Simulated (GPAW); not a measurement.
Runs of GPAW 26.7.0 on Cu3Pt. It takes space group Pm-3m (No. 221, cubic). Conventional cell: a = 3.710 Å, b = 3.710 Å, c = 3.710 Å, α = 90.00°, β = 90.00°, γ = 90.00°. Pt (site symmetry m-3m) is surrounded by 12 Cu at 2.62 Å. Around Cu (site symmetry 4/mmm) lie 4 Pt at 2.62 Å and 8 Cu at 2.62 Å. 

```csv
task,level,potentials or basis,cell,gap on the mesh (eV),pressure (GPa),V0 of scaled cells (Å³/atom),B0 (GPa)
single point,PBE,"GPAW PAW data sets (gpaw-data 1.2.1), pw","atoms moved at random, drawn with an rms of 0.05 Å",none,4.9,-,-
equation of state,PBEsol,"PAW data sets generated in the run's folder for this functional, pw",as given,-,-,12.45,193
single point,PBE,"GPAW PAW data sets (gpaw-data 1.2.1), pw",as given,none,(a),-,-
equation of state,PBE,"GPAW PAW data sets (gpaw-data 1.2.1), pw",as given,-,-,(b),164
```

Alike in all rows: no spin polarisation; k mesh 7 × 7 × 7; cutoff (eV) 600; smearing fermi-dirac 0.05 eV.

Question: Fill in the values left out.

Answer: (a) 3.8; (b) 13.06.

Caveats: with these Cu and Au data sets, volumes or pressures lay over 1.5 % or 2 GPa off other programs in two to four cells of ten.

A k mesh can miss the band edges, and the runs leave out spin-orbit coupling on Pt.

A gap of «none» marks a metal or a gap under the smearing width.

Wall-clock times with 4 atoms in the input: PBE single point (2 runs), 60 s to 8.8 min each; PBE equation of state, 6.3 min; PBEsol equation of state, 7.1 min. They ran on one thread of Intel Xeon at 2.7 GHz. This isn't a like-for-like benchmark. The hosts were shared, so the times are rough.
